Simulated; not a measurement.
Space group I4/mmm (No. 139). a = 4.571 Å, b = 4.571 Å, c = 8.441 Å, α = 90.00°, β = 90.00°, γ = 90.00°
```json
{"atom": "Ga", "site": "4d", "symmetry": "-4m2", "x": "0.0000", "y": "0.5000", "z": "0.2500"}
{"atom": "Ga", "site": "2b", "symmetry": "4/mmm", "x": "0.5000", "y": "0.5000", "z": "0.0000"}
{"atom": "Sb", "site": "2a", "symmetry": "4/mmm", "x": "0.0000", "y": "0.0000", "z": "0.0000"}
```

Equation of state of this Ga3Sb structure (not necessarily the ground state), with shape and atoms relaxed at each volume where symmetry leaves them free. It has no gap at any of these volumes. Theory: DFT PBE, scalar-relativistic, plane waves, PAW.

Cutoff 420 eV; k points 14×14×14 on the computed 4-atom cell (Γ-centred); Gaussian smearing, width 0.10 eV; no spin polarisation.

```
V (Å³/atom) E − E(largest V) (meV/atom) P (GPa)
     20.725                         2.67     3.24
     21.387                        -7.00     1.48
     22.048                        -9.99     0.00
     22.710                        -7.36    -1.24
     23.371                         0.00    -2.27
```

Q: Fit a third-order Birch–Murnaghan equation to E(V).

A: V0 = 22.05 Å³/atom, B0 = 45 GPa, B0' = 4.8.

Spin-orbit coupling is left out, which matters for the bands of heavy elements.

Cost: 5 runs of about 5.6 core-minutes in all, on AMD EPYC 9R45 (Zen 5) (shared hosts).